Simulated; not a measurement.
## YbSb2: the effect of starting spin order

Crystal: YbSb2.

```
Yb Sb
1.0
     2.29825   -8.43838    0.00000
     2.29825    8.43838    0.00000
     0.00000    0.00000    4.34302
Yb Sb
2 4
Cartesian
  2.2982 6.7132 3.2573
  2.2982 -6.7132 1.0858
  2.2982 -4.1060 3.2573
  2.2982 4.1060 1.0858
  2.2982 1.0416 3.2573
  2.2982 -1.0416 1.0858
```

The cell is a database's computed one.

Alike in all runs:

| Item | Value |
| --- | --- |
| Program | unnamed code |
| Task | single point |
| Functional | PBE |
| Potentials or basis | built-in PAW |
| Cutoff | 420 eV (not typed: the program's choice for these potentials) |
| Occupations | fermi-dirac, width 0.05 eV |

```csv
starting spin order,k mesh,spin,starting moments,energy over the lowest run (meV/atom),largest force (eV/Å),final net moment (μB),final largest site moment (μB)
spin off,6 × 6 × 6,no spin polarisation,-,0.0,0.20,0.00,0.00
fm,6 × 6 × 6,"collinear spin, ferromagnetic start","[1.0, 1.0, 0.0, 0.0, 0.0, 0.0] μB",0.0,0.20,0.00,0.00
noncollinear,5 × 5 × 5,"non-collinear spin, random start","[[0.454, -0.125, -1.016], [0.36, -0.295, -0.063], [-0.0, 0.0, -0.0], [0.0, 0.0, -0.0], [0.0, 0.0, 0.0], [-0.0, -0.0, 0.0]] μB",?,?,?,?
```

**Question.** What does the run with starting spin order noncollinear give?

**Answer.** Energy over the lowest run 5.3 meV/atom; largest force 0.22 eV/Å; final net moment 0.00 μB; final largest site moment 0.00 μB.

Caveats: the starting moments weren't kept (some runs).

Time and hardware: 3 timed runs behind this (PBE single point; inputs of 6 atoms) took 16 s to 2.7 min of wall time each, on 2 threads of Arm Neoverse V2. Launch command: `dft run input.yaml --threads 2 --pin off --max-ram 5632MiB --backend cpu --events-out ev --progress --plain --runs-dir out`. The hosts were shared with other jobs. The program was a development build.
